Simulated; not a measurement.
A plane-wave DFT run (scalar-relativistic PAW potentials unless the input names others): input and command.

```yaml
crystal:
  lattice:
    - [2.9164117219, 0.0, 0.0]
    - [-1.4582058609, 2.525686639, 0.0]
    - [0.0, 0.0, 3.90110873]
  atoms:
    - { symbol: W, position: [0.6238057774, 0.290472444, 0.5] }
    - { symbol: "N", position: [1.0, 0.0, 0.81824904] }
    - { symbol: "N", position: [1.0, 0.0, 0.18175096] }
basis:
  ecutwfc: "80 eV"
kpoints:
  mp_grid: { grid: [12, 12, 8] }
hamiltonian:
  xc: pbesol
scf:
  occupations: { method: gaussian, width: 0.05 }
  max_iter: 75
output:
  forces: true
  eigenvalues: true
  stress: true
```

```bash
dft run input.yaml --threads 1 --pin off --max-ram 2560MiB --backend cpu --events-out ev --progress --plain --runs-dir out
```

Abridged log:
```
Basis set: ecut = 80 eV, 41 PW (Γ), exchange–correlation on 18×18×24 points (8 copies of the dense FFT grid, shifted against one another)
Bands: 16, of which v1, the nominal top of the filled ones, is band 12 counted from 1 (11 counted from 0)
Symmetry: 2 space group operations
k-points: 370 of 1152 (time reversal used)
SCF iter   1: F=—  HF=-10868.405352 eV  |F-HF|=—  |Δ(HF+E_count)|=         —  Δρ=5.57e-1  dr2=6.48e1  ethr=1.77e-3  ⟨swp⟩=1.0  Hψ=17329  notcnv=0
SCF iter   2: F=—  HF=-10843.128266 eV  |F-HF|=—  |Δ(HF+E_count)|=    2.53e1  Δρ=3.55e-1  dr2=2.79e1  ethr=1.77e-3  ⟨swp⟩=2.4  Hψ=15014  notcnv=0  defer=7
SCF iter   3: F=—  HF=-10823.448268 eV  |F-HF|=—  |Δ(HF+E_count)|=    1.97e1  Δρ=5.69e-2  dr2=1.93e0  ethr=1.77e-3  ⟨swp⟩=3.8  Hψ=16805  notcnv=0  defer=7
SCF iter   4: F=—  HF=-10822.934792 eV  |F-HF|=—  |Δ(HF+E_count)|=   5.13e-1  Δρ=1.63e-2  dr2=1.85e-1  ethr=1.77e-3  ⟨swp⟩=2.2  Hψ=12805  notcnv=0  defer=18
SCF iter   5: F=—  HF=-10822.890330 eV  |F-HF|=—  |Δ(HF+E_count)|=   4.45e-2  Δρ=3.81e-3  dr2=7.23e-3  ethr=7.73e-4  ⟨swp⟩=2.1  Hψ=9725  notcnv=0  defer=8
SCF iter   6: F=—  HF=-10822.888914 eV  |F-HF|=—  |Δ(HF+E_count)|=   1.42e-3  Δρ=4.73e-4  dr2=5.12e-5  ethr=3.01e-5  ⟨swp⟩=2.0  Hψ=7973  notcnv=0  defer=8
SCF iter   7: F=—  HF=-10822.885590 eV  |F-HF|=—  |Δ(HF+E_count)|=   3.32e-3  Δρ=8.61e-5  dr2=1.17e-6  ethr=2.13e-7  ⟨swp⟩=2.1  Hψ=9024  notcnv=0  defer=8
SCF iter   8: F=-10822.885590 eV  HF=-10822.885590 eV  |F-HF|=7.02e-9  |Δ(HF+E_count)|=   2.17e-7  Δρ=1.34e-5  dr2=3.57e-8  ethr=4.17e-10  ⟨swp⟩=6.3  Hψ=27470  notcnv=0
SCF 1 converged in 8 iterations: F = -10822.885590 eV  dr2 = 3.57e-8
SCF converged after 8 iterations
Free energy (F): -10822.885590 eV
Harris-Foulkes:  -10822.885590 eV  (|F-HF|=7.02e-9)
Internal energy: -10822.884668 eV  (E = F + TS)
E sigma→0 (E₀):  -10822.885129 eV
Entropy (-TS):   -0.000923 eV (-0.308 meV/atom)
Fermi energy:    22.385413 eV
--- Forces (eV/Å), atoms counted from 1 ---
  atom   1  W      0.69912642     0.32916143     0.00000000
  atom   2  N     -0.34959005    -0.16447397   -16.24340726
  atom   3  N     -0.34959005    -0.16447397    16.24340726
--- Stress (GPa, compression-positive) ---
     -105.852134      -7.332146       0.000000
       -7.332146     -75.038467       0.000000
        0.000000       0.000000     -55.430272
  P = ⅓ Tr σ = -78.7736 GPa (-787.736 kbar)
```

Task: Find the fault.

Result: The fault is a cutoff far too low (basis.ecutwfc: 420 → "80 eV", the first being the value of the sound run). Setting it back cures it. The log, from which this was withheld above, says: «Warning: basis.ecutwfc = 80 eV is below the records' recommended 420 eV, and the density's cutoff is lower with it unless basis.ecutrho_ratio is high enough to keep the records' density cutoff: compare with a run at a higher cutoff» The run converged all the same, with an energy at zero smearing 63.9 eV/atom above the reference's, pressure -78.77 GPa, largest force 16.248 eV/Å, no gap on the mesh, so convergence alone doesn't show that an input is right. A reference run from the same start on usual settings converged with pressure -3.21 GPa, largest force 3.339 eV/Å, gap on the mesh 0.67 eV.

It took 3.9 s on 1 thread of Intel(R) Xeon(R) Platinum 8259CL CPU @ 2.50GHz (Skylake/Cascade Lake) (shared host), peak memory 0.36 GiB.